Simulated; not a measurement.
## SnO2: the effect of functional

Crystal: SnO2.

```
Sn O
1.0
     1.59524    0.92101    4.73571
    -1.59524    0.92101    4.73571
     0.00000   -1.84202    4.73571
Sn O
1 2
Direct
  0.50000 0.50000 0.50000
  0.76283 0.76283 0.76283
  0.23717 0.23717 0.23717
```

Measurements of this composition are mostly on another form, of space group No. 136.

The cell isn't the ideal one: volume scaled by 0.96.

Alike in all runs:

| Quantity | Value |
| --- | --- |
| Program | unnamed code |
| Task | single point |
| Potentials or basis | all-electron LAPW, scalar-relativistic |
| Basis error allowed | 0.002 eV/atom |
| k mesh | 10 × 10 × 10 |
| Occupations | fermi-dirac, width 0.05 eV |
| Spin | no spin polarisation |

Task: One run gave: gap on the mesh 2.74 eV; pressure -1.1 GPa; largest force 0.18 eV/Å. Which functional did it use?
A. LDA
B. r2SCAN
C. PBEsol

Result: B.

| functional | cutoff | gap on the mesh (eV) | pressure (GPa) | largest force (eV/Å) |
| --- | --- | --- | --- | --- |
| LDA | 363 eV (chosen from the basis error) | 2.04 | -3.5 | 0.25 |
| PBEsol | 364 eV (chosen from the basis error) | 2.13 | 0.8 | 0.04 |
| r2SCAN | 364 eV (chosen from the basis error) | 2.74 | -1.1 | 0.18 |

Caveats: spin-orbit coupling is left out, which moves the levels of the heavy elements.

A k mesh can miss the band edges.

Runs at the PBE level aren't shown here.

Wall time of the runs with 3 atoms in the input: PBEsol single point, 24 s; LDA single point, 34 s; r2SCAN single point, 35 s. They ran on 2 threads of Intel Xeon at 2.7 GHz. Launch command: `dft run input.yaml --threads 2 --pin off --max-ram 6144MiB --backend cpu --events-out ev --progress --plain --runs-dir out`. Each time covers all that its run computed. The hosts were shared, and the program was a development build.
